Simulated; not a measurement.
One structure, 4 elements: MgO, MgS, MgSe, MgTe

Plane-wave DFT with scalar-relativistic PAW potentials, cutoff 420 eV, Γ-centred meshes chosen by cell and gap, Gaussian smearing with energies taken to zero width. Every cell was relaxed (cell and atoms) in a run of its own, within the symmetry of its start. Functional: PBEsol.

All members share space group P6_3mc and the same sites; only the element on one set of sites changes (O, S, Se, Te). Members needn't be the stable form of their composition. Energies over the elements, where given, are against the elements' standard states in the same functional (H₂, N₂, O₂ and halogens uncorrected, Hg as a solid). The first member:

Space group P6_3mc (No. 186). a = 3.303 Å, b = 3.303 Å, c = 5.020 Å, α = 90.00°, β = 90.00°, γ = 120.00°
```
atom site symmetry x y z
  Mg    2b       3m.  0.3333  0.6667  0.0037
   O    2b       3m.  0.3333  0.6667  0.4009
```

Question: How do size, gap and binding change down the group?

Answer:
| compound | V (Å³/atom) | a (Å) | c (Å) | gap on mesh (eV) | energy over elements (eV/atom) |
| --- | --- | --- | --- | --- | --- |
| MgO | 11.86 | 3.303 | 5.020 | 3.36 | -2.653 |
| MgS | 22.54 | 4.029 | 6.415 | 3.30 | -1.420 |
| MgSe | 26.15 | 4.220 | 6.783 | 2.52 | -1.219 |
| MgTe | 33.38 | 4.561 | 7.412 | 2.39 | -0.827 |

Over the series the volume grows at each step down the group; the gap narrows; binding against the elements weakens. The p levels of the anion rise down the group and lift the valence band, the usual cause of such narrowing. Less electronegative, larger anions gain less from charge transfer and lattice energy, in line with the weaker binding.

Spin-orbit coupling is left out, which matters for the bands of heavy elements. An odd mesh misses points on the zone edge, so a gap read on it can be too wide.

Time and hardware: 9 timed runs behind this (inputs of 2 to 32 atoms) needed 0.89 to 72 s of wall time each (median 6.6 s), on 1 to 8 threads of Arm Neoverse V2 or Intel Xeon at 2.7 GHz (where recorded). Launch command of the longest: `dft run input.yaml --threads 1 --pin off --max-ram 3072MiB --backend cpu --events-out ev --progress --plain --runs-dir out`. Some hosts were shared with other jobs. The program was a development build.
